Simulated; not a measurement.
Space group Pn-3m:1 (No. 224). a = 5.237 Å, b = 5.237 Å, c = 5.237 Å, α = 90.00°, β = 90.00°, γ = 90.00°
| atom | site | symmetry | x | y | z |
| --- | --- | --- | --- | --- | --- |
| S | 2a | -43m | 0.0000 | 0.0000 | 0.0000 |
| Au | 4b | .-3m | 0.2500 | 0.2500 | 0.2500 |

Equation of state of this Au2S structure (not necessarily the ground state), with shape and atoms relaxed at each volume where symmetry leaves them free. Computed with an electronic-structure code, DFT PBEsol, scalar-relativistic, plane waves, PAW.

Cutoff 420 eV; k points 6×6×6 on the computed 6-atom cell (Γ-centred); Gaussian smearing, width 0.02 eV; no spin polarisation.

```csv
V (Å³/atom),E − E(largest V) (meV/atom),P (GPa),gap on mesh (eV)
22.499,5.30,5.93,1.62
23.218,-13.78,2.69,1.77
23.936,-19.59,-0.01,1.91
24.654,-14.37,-2.25,2.05
25.372,0.00,-4.10,1.89
```

Task: Fit a third-order Birch–Murnaghan equation to E(V).

Result: V0 = 23.93 Å³/atom, B0 = 82 GPa, B0' = 5.2.

Spin-orbit coupling is left out, which matters for the bands of heavy elements.

Cost: 5 runs of about 0.88 core-minutes in all, on Arm Neoverse V2 (shared hosts).